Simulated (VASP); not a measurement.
# Ag (P6_3/mmc) in VASP: equation of state

Aim: energy against volume of Ag in PBEsol, for its equilibrium volume and stiffness.

Program: VASP 6.6.1. These are calculated values, not measurements. Logs are shortened: lines on timing, memory, paths and dates and some standing lists are left out, and cuts for length are marked.

## (1) The crystal as given

Symmetry: P6_3/mmc, No. 194, hexagonal system. Conventional cell: a = 2.886 Å, b = 2.886 Å, c = 10.000 Å, α = 90.00°, β = 90.00°, γ = 120.00°. Ag (site symmetry -3m) has 12 Ag at 2.89 to 3.00 Å as nearest neighbours. Ag (site symmetry -6m2) is surrounded by 12 Ag at 2.89 to 3.00 Å.

This isn't the form of Ag at room conditions, which is fcc.

## (2) Equation of state, PBEsol, 16.95 Å³/atom (volume scaled by 0.94)

Input file INCAR:

```
PREC = Accurate
ENCUT = 520
EDIFF = 1E-7
ISMEAR = -1
SIGMA = 0.05
LREAL = F
LASPH = T
NELM = 100
ALGO = Normal
ISIF = 2
LWAVE = F
LCHARG = F
GGA = PS
NBANDS = 30
```

Input file KPOINTS:

```
Automatic mesh
0
Gamma
  11 11 3
```

Input file POSCAR:

```
Ag
1.0
    2.8272814270      0.0000000000      0.0000000000
   -1.4136407135      2.4484975394      0.0000000000
    0.0000000000      0.0000000000      9.7958610872
Ag
4
Direct
    0.0000000000      0.0000000000      0.5000000000
    0.0000000000      0.0000000000      0.0000000000
    0.6666666667      0.3333333333      0.7500000000
    0.3333333333      0.6666666667      0.2500000000
```

Potentials or basis: VASP PAW PBE potentials, release 64 (Ag).

Started as:

```bash
$ cat potpaw_PBE.64/Ag/POTCAR > POTCAR
$ mpirun -np 1 vasp_std > vasp.out
```

OUTCAR:

```text
PREC = Accurate
   ENCUT = 520
   EDIFF = 1E-7
   ISMEAR = -1
   LREAL = F
   LASPH = T
   NELM = 100
   ISIF = 2
   GGA = PS

 Found     32 irreducible k-points:

 Following reciprocal coordinates:
            Coordinates               Weight
  0.000000  0.000000  0.000000      1.000000
  0.090909  0.000000  0.000000      6.000000
  0.181818  0.000000  0.000000      6.000000
  0.272727  0.000000  0.000000      6.000000
  0.363636  0.000000  0.000000      6.000000
  0.454545  0.000000  0.000000      6.000000
   k-points           NKPTS =     32   k-points in BZ     NKDIM =     32   number of bands    NBANDS=     30
   number of dos      NEDOS =    301   number of ions     NIONS =      4
   total plane-waves  NPLWV =  46080
   dimension x,y,z NGX =    24 NGY =   24 NGZ =   80
   dimension x,y,z NGXF=    48 NGYF=   48 NGZF=  160
   ions per type =               4
   NGX,Y,Z   is equivalent  to a cutoff of  14.11, 14.11, 13.58 a.u.
   NGXF,Y,Z  is equivalent  to a cutoff of  28.22, 28.22, 27.15 a.u.
 SYSTEM =  unknown system
   PREC   = accura    normal or accurate (medium, high low for compatibility)
   ISTART =      0    job   : 0-new  1-cont  2-samecut
   ICHARG =      2    charge: 1-file 2-atom 10-const
   ISPIN  =      1    spin polarized calculation?
   LNONCOLLINEAR =      F non collinear calculations
   LSORBIT =      F    spin-orbit coupling
   LASPH  =      T    aspherical Exc in radial PAW
   ENCUT  =  520.0 eV  38.22 Ry    6.18 a.u.   5.26  5.26 18.21*2*pi/ulx,y,z
   NELM   =    100;   NELMIN=  2; NELMDL= -5     # of ELM steps
   EDIFF  = 0.1E-06   stopping-criterion for ELM
   LREAL  =      F    real-space projection
   EDIFFG = 0.1E-05   stopping-criterion for IOM
   NSW    =      0    number of steps for IOM
   IBRION =     -1    ionic relax: 0-MD 1-quasi-New 2-CG
   NFREE  =      0    steps in history (QN), initial steepest desc. (CG)
   ISIF   =      2    stress and relaxation
   ISYM   =      2    0-nonsym 1-usesym 2-fastsym
   POTIM  = 0.5000    time-step for ionic-motion
   TEBEG  =    0.0;   TEEND  =   0.0 temperature during run
   PSTRESS=    0.0 pullay stress
   NELECT =      44.0000    total number of electrons
   NUPDOWN=      -1.0000    fix difference up-down
   EMIN   =  10.00;   EMAX   =-10.00  energy-range for DOS
   EFERMI =   0.00;   METHOD = LEGACY
   ISMEAR =    -1;   SIGMA  =   0.05  broadening in eV -4-tet -1-fermi 0-gaus
   EFERMI_NEDOS =   21; number of points for ismear=-14 and -15
   IALGO  =     38    algorithm
   IMIX   =      4    mixing-type and parameters
     AMIX     =   0.40;   BMIX     =  1.00
     AMIX_MAG =   1.60;   BMIX_MAG =  1.00
  volume/ion in A,a.u.               =      16.95       114.41
  Fermi-wavevector in a.u.,A,eV,Ry     =   1.417279  2.678269 27.329738  2.008679
  Thomas-Fermi vector in A             =   2.538526
   LORBIT       =      0    0 simple, 1 ext, 2 COOP (PROOUT), +10 PAW based schemes
   GGA     = PS    functional components
   LHFCALC =     F    Hartree Fock is set to
   AEXX    =    0.0000 exact exchange contribution
   IVDW    =     0    specifies the selected vdW correction
   LEPSILON=     F    determine dielectric tensor
   LRPA    =     F    only Hartree local field effects (RPA)
 non-spin polarized calculation
  energy-cutoff  :      520.00
  volume of cell :       67.81
 maximum number of plane-waves:      1842
 NGX is ok and might be reduce to    24
   NGX = 11   NGY = 11   NGZ = 37

 number of electron      44.0000005 magnetization

 Free energy of the ion-electron system (eV)
  ---------------------------------------------------
  ext. energy  EPLUGINS =         0.00000000
  ---------------------------------------------------
  free energy    TOTEN  =       -13.18633694 eV

  energy without entropy =      -13.17183157  energy(sigma->0) =      -13.17908425

 E-fermi :   8.3582     XC(G=0): -12.4436

 val. band max:        8.2870960439   @ k =   0.1818   0.1818   0.3333
 cond. band min:       8.3801988920   @ k =   0.2727   0.0909   0.3333
 fundamental gap:      0.0931028480
 Fermi energy:         8.3581898454

 k-point     1 :       0.0000    0.0000    0.0000
  band No.  band energies     occupation
      1       0.4364      2.00000
      2       1.6814      2.00000
      3       1.6816      2.00000
      4       1.8075      2.00000
      5       3.2661      2.00000
      6       3.5285      2.00000
      7       3.5285      2.00000
      8       3.5646      2.00000
      9       3.5646      2.00000
     10       3.6180      2.00000
     11       3.6241      2.00000
     12       3.6780      2.00000
     13       3.6780      2.00000
     14       3.7262      2.00000
     15       3.7262      2.00000
     16       4.5003      2.00000
     17       4.5003      2.00000
     18       4.8106      2.00000
     19       4.8106      2.00000
     20       4.9399      2.00000
     21       4.9399      2.00000
     22       5.2895      2.00000
     23       5.2895      2.00000
     24       7.4284      2.00000
     25      11.1418      0.00000
     26      18.2056      0.00000
     27      18.2165      0.00000
     28      24.0636      0.00000
     29      24.2384      0.00000
     30      25.2187      0.00000

 k-point     2 :       0.0909    0.0000    0.0000
  band No.  band energies     occupation
      1       0.6783      2.00000
      2       1.8946      2.00000
      3       1.8971      2.00000
      4       1.9659      2.00000
      5       3.3045      2.00000
      6       3.3445      2.00000
      7       3.4461      2.00000
      8       3.4596      2.00000
      9       3.4875      2.00000
     10       3.6459      2.00000
     11       3.6541      2.00000
     12       3.6784      2.00000
     13       3.7884      2.00000
     14       3.8069      2.00000
     15       3.8476      2.00000
     16       4.3817      2.00000
     17       4.4214      2.00000
     18       4.7601      2.00000
     19       4.8152      2.00000
     20       4.9212      2.00000
     21       5.0629      2.00000
     22       5.0986      2.00000
     23       5.3012      2.00000
     24       8.1706      1.95415
     25      11.1881      0.00000
     26      18.3993      0.00000
     27      18.4071      0.00000
     28      23.7575      0.00000
     29      24.1158      0.00000
     30      24.5385      0.00000

 k-point     3 :       0.1818    0.0000    0.0000
  band No.  band energies     occupation
      1       1.3333      2.00000
      2       2.2623      2.00000
      3       2.3655      2.00000
      4       2.4123      2.00000
      5       2.9970      2.00000
      6       3.1143      2.00000
      7       3.2605      2.00000
      8       3.3670      2.00000
      9       3.4140      2.00000
     10       3.6503      2.00000
     11       3.9014      2.00000
     12       3.9493      2.00000
     13       3.9680      2.00000
     14       3.9907      2.00000
     15       4.1670      2.00000
     16       4.1856      2.00000
     17       4.2502      2.00000
     18       4.2852      2.00000
     19       4.8091      2.00000
     20       4.8884      2.00000
     21       5.3252      2.00000
     22       5.4848      2.00000
     23       5.4952      2.00000
     24       9.6325      0.00000
     25      11.3683      0.00000
     26      18.9320      0.00000
     27      18.9445      0.00000
     28      20.7925      0.00000
     29      22.2595      0.00000
     30      22.2711      0.00000

 k-point     4 :       0.2727    0.0000    0.0000
  band No.  band energies     occupation
      1       2.0026      2.00000
      2       2.2587      2.00000
      3       2.3653      2.00000
      4       2.5462      2.00000
      5       2.8118      2.00000
      6       2.8413      2.00000
      7       3.3244      2.00000
      8       3.4119      2.00000
      9       3.5148      2.00000
     10       3.6323      2.00000
     11       3.9616      2.00000
     12       4.1414      2.00000
     13       4.3474      2.00000
     14       4.3546      2.00000
     15       4.4140      2.00000
     16       4.5356      2.00000
     17       4.6542      2.00000
     18       4.6892      2.00000
     19       4.8878      2.00000
     20       4.9573      2.00000
     21       5.3445      2.00000
     22       6.1059      2.00000
     23       6.1182      2.00000
     24      11.3453      0.00000
     25      11.7970      0.00000
     26      17.3928      0.00000
     27      18.8878      0.00000
     28      19.1389      0.00000
     29      19.6899      0.00000
     30      19.9479      0.00000

 k-point     5 :       0.3636    0.0000    0.0000
  band No.  band energies     occupation
      1       2.0085      2.00000
      2       2.0710      2.00000
      3       2.0779      2.00000
      4       2.3695      2.00000
      5       2.5399      2.00000
      6       2.8249      2.00000
      7       3.0414      2.00000
      8       3.4592      2.00000
      9       3.7106      2.00000
     10       3.8201      2.00000
     11       3.8993      2.00000
     12       4.4611      2.00000
     13       4.4782      2.00000
     14       4.9845      2.00000
     15       5.0362      2.00000
     16       5.1491      2.00000
     17       5.2036      2.00000
     18       5.2197      2.00000
     19       5.2707      2.00000
     20       5.3728      2.00000
     21       5.8011      2.00000
     22       7.2129      2.00000
     23       7.2518      2.00000
     24      12.4397      0.00000
     25      13.0880      0.00000
     26      14.3618      0.00000
     27      16.0549      0.00000
     28      16.2265      0.00000
     29      19.8323      0.00000
     30      19.8932      0.00000

 k-point     6 :       0.4545    0.0000    0.0000
  band No.  band energies     occupation
      1       1.8720      2.00000
      2       1.8936      2.00000
      3       1.9467      2.00000
      4       2.2242      2.00000
      5       2.3746      2.00000
      6       2.7693      2.00000
      7       2.9159      2.00000
      8       3.3100      2.00000
      9       3.7341      2.00000
     10       4.0023      2.00000
     11       4.1013      2.00000
     12       4.4536      2.00000
     13       4.4613      2.00000
     14       5.3140      2.00000
     15       5.3166      2.00000
     16       5.4692      2.00000
     17       5.4789      2.00000
     18       5.5320      2.00000
     19       5.5468      2.00000
     20       5.5724      2.00000
     21       7.6684      2.00000
     22       8.6999      0.00215
     23       8.8636      0.00008
     24      10.8909      0.00000
     25      13.1900      0.00000
     26      13.2235      0.00000
     27      14.9717      0.00000
     28      15.5308      0.00000
     29      17.5651      0.00000
     30      18.2121      0.00000

 [... further k-points ...]

------------------------ aborting loop because EDIFF is reached ----------------------------------------

  FORCE on cell =-STRESS in cart. coord.  units (eV):
  Direction    XX          YY          ZZ          XY          YZ          ZX
  --------------------------------------------------------------------------------------
  -------------------------------------------------------------------------------------
  Total       -0.0302163     -0.0302163     -2.1166134      0.0000000      0.0000000      0.0000000
  in kB       -0.7139047     -0.7139047    -50.0081506      0.0000000      0.0000000      0.0000000
  external PRESSURE =     -17.1453200 kB  Pullay stress =       0.0000000 kB

 VOLUME and BASIS-vectors are now :
 -----------------------------------------------------------------------------
  energy-cutoff  :      520.00
  volume of cell :       67.81
      direct lattice vectors                 reciprocal lattice vectors
     2.827281427  0.000000000  0.000000000     0.353696661  0.204206862  0.000000000
    -1.413640713  2.448497539  0.000000000     0.000000000  0.408413725  0.000000000
     0.000000000  0.000000000  9.795861087     0.000000000  0.000000000  0.102083930

 POSITION                                       TOTAL-FORCE (eV/Angst)
 -----------------------------------------------------------------------------------
      0.00000      0.00000      4.89793         0.000000     -0.000000      0.000000
      0.00000      0.00000      0.00000         0.000000     -0.000000      0.000000
      1.41364      0.81617      7.34690        -0.000000      0.000000     -0.000000
     -0.00000      1.63233      2.44897         0.000000     -0.000000      0.000000
 -----------------------------------------------------------------------------------
    total drift:                               -0.000000      0.000000     -0.000000

  FREE ENERGIE OF THE ION-ELECTRON SYSTEM (eV)
  ---------------------------------------------------
  free  energy   TOTEN  =       -13.1863369356 eV

  energy  without entropy=      -13.1718315731  energy(sigma->0) =      -13.17908425
```

It took 26 s on 1 thread of Intel Xeon 6975P-C (Granite Rapids), shared host; peak memory 0.21 GiB.

What came out:

```yaml
Free_energy: -13.1863 eV
Pressure: -1.7 GPa
Band_gap_on_the_k_mesh: none (metal or under the smearing width)
```

Caveat: the PAW data sets were made with another functional, which shifts forces and pressure a little.

## (3) Equation of state, PBEsol, 17.31 Å³/atom (volume scaled by 0.96)

INCAR is that of step 2.

KPOINTS is that of step 2.

Input file POSCAR:

```
Ag
1.0
    2.8471925156      0.0000000000      0.0000000000
   -1.4235962578      2.4657410479      0.0000000000
    0.0000000000      0.0000000000      9.8648482973
Ag
4
Direct
    0.0000000000      0.0000000000      0.5000000000
    0.0000000000      0.0000000000      0.0000000000
    0.6666666667      0.3333333333      0.7500000000
    0.3333333333      0.6666666667      0.2500000000
```

Potentials or basis: VASP PAW PBE potentials, release 64 (Ag).

Started as:

```bash
$ cat potpaw_PBE.64/Ag/POTCAR > POTCAR
$ mpirun -np 1 vasp_std > vasp.out
```

Run time: 24 s. Hardware: 1 thread of Intel Xeon 6975P-C (Granite Rapids), shared host; peak memory 0.22 GiB.

Results (log left out):

- Free energy: -13.1620 eV
- Pressure: -3.8 GPa
- Band gap on the k mesh: none (metal or under the smearing width)

Caveat: the PAW data sets were made with another functional, which shifts forces and pressure a little.

## (4) Equation of state, PBEsol, 17.67 Å³/atom (volume scaled by 0.98)

INCAR is that of step 3.

KPOINTS is that of step 3.

Input file POSCAR:

```
Ag
1.0
    2.8668289465      0.0000000000      0.0000000000
   -1.4334144733      2.4827466960      0.0000000000
    0.0000000000      0.0000000000      9.9328838838
Ag
4
Direct
    0.0000000000      0.0000000000      0.5000000000
    0.0000000000      0.0000000000      0.0000000000
    0.6666666667      0.3333333333      0.7500000000
    0.3333333333      0.6666666667      0.2500000000
```

Started as:

```bash
$ cat potpaw_PBE.64/Ag/POTCAR > POTCAR
$ mpirun -np 1 vasp_std > vasp.out
```

Wall time 26 s (1 thread of Intel Xeon 6975P-C (Granite Rapids), shared host); peak memory 0.22 GiB.

Results (log left out):

```yaml
Free_energy: -13.1197 eV
Pressure: -5.7 GPa
Band_gap_on_the_k_mesh: none (metal or under the smearing width)
```

Caveat: the PAW data sets were made with another functional, which shifts forces and pressure a little.

## (5) Equation of state, PBEsol, 18.40 Å³/atom (volume scaled by 1.02)

INCAR is that of step 4.

KPOINTS is that of step 4.

Input file POSCAR:

```
Ag
1.0
    2.9053144643      0.0000000000      0.0000000000
   -1.4526572322      2.5160761321      0.0000000000
    0.0000000000      0.0000000000     10.0662270956
Ag
4
Direct
    0.0000000000      0.0000000000      0.5000000000
    0.0000000000      0.0000000000      0.0000000000
    0.6666666667      0.3333333333      0.7500000000
    0.3333333333      0.6666666667      0.2500000000
```

Started as:

```bash
$ cat potpaw_PBE.64/Ag/POTCAR > POTCAR
$ mpirun -np 1 vasp_std > vasp.out
```

Wall time 26 s (1 thread of Intel Xeon 6975P-C (Granite Rapids), shared host); peak memory 0.22 GiB.

Results (log left out):

```yaml
Free_energy: -12.9912 eV
Pressure: -8.6 GPa
Band_gap_on_the_k_mesh: none (metal or under the smearing width)
```

Caveat: the PAW data sets were made with another functional, which shifts forces and pressure a little.

## (6) Equation of state, PBEsol, 18.76 Å³/atom (volume scaled by 1.04)

INCAR is that of step 5.

KPOINTS is that of step 5.

Input file POSCAR:

```
Ag
1.0
    2.9241806713      0.0000000000      0.0000000000
   -1.4620903357      2.5324147466      0.0000000000
    0.0000000000      0.0000000000     10.1315940382
Ag
4
Direct
    0.0000000000      0.0000000000      0.5000000000
    0.0000000000      0.0000000000      0.0000000000
    0.6666666667      0.3333333333      0.7500000000
    0.3333333333      0.6666666667      0.2500000000
```

Potentials or basis: VASP PAW PBE potentials, release 64 (Ag).

Started as:

```bash
$ cat potpaw_PBE.64/Ag/POTCAR > POTCAR
$ mpirun -np 1 vasp_std > vasp.out
```

Run time: 25 s. Hardware: 1 thread of Intel Xeon 6975P-C (Granite Rapids), shared host; peak memory 0.22 GiB.

The run converged. Its results:

```yaml
Free_energy: -12.9091 eV
Pressure: -9.8 GPa
Band_gap_on_the_k_mesh: none (metal or under the smearing width)
```

Caveat: the PAW data sets were made with another functional, which shifts forces and pressure a little.

## (7) Equation of state, PBEsol, 19.12 Å³/atom (volume scaled by 1.06)

INCAR is that of step 6.

KPOINTS is that of step 6.

Input file POSCAR:

```
Ag
1.0
    2.9428065281      0.0000000000      0.0000000000
   -1.4714032640      2.5485452117      0.0000000000
    0.0000000000      0.0000000000     10.1961282242
Ag
4
Direct
    0.0000000000      0.0000000000      0.5000000000
    0.0000000000      0.0000000000      0.0000000000
    0.6666666667      0.3333333333      0.7500000000
    0.3333333333      0.6666666667      0.2500000000
```

Started as:

```bash
$ cat potpaw_PBE.64/Ag/POTCAR > POTCAR
$ mpirun -np 1 vasp_std > vasp.out
```

Run time: 25 s. Hardware: 1 thread of Intel Xeon 6975P-C (Granite Rapids), shared host; peak memory 0.22 GiB.

The run converged. Its results:

- Free energy: -12.8173 eV
- Pressure: -10.7 GPa
- Band gap on the k mesh: none (metal or under the smearing width)

Caveat: the PAW data sets were made with another functional, which shifts forces and pressure a little.

## (8) Equation of state, PBEsol

This step only gathers the single runs of the series.

Results:

```
Equilibrium volume                        : 16.71 Å³/atom (rough: see the caveat)
Bulk modulus at fixed shape and positions : 118 GPa (rough)
```

Energy against volume, from the lowest point:
```csv
volume (Å³/atom),energy (meV/atom)
16.953,0.00
17.314,6.09
17.675,16.65
18.035,31.08
18.396,48.79
18.757,69.32
19.117,92.25
```

Caveat: the minimum lies near or beyond the end of the volumes run; the cell was scaled at fixed shape and fractional positions, which overstates the stiffness of a crystal with free parameters, most of all of layers and chains; the PAW data sets were made with another functional, which shifts forces and pressure a little.
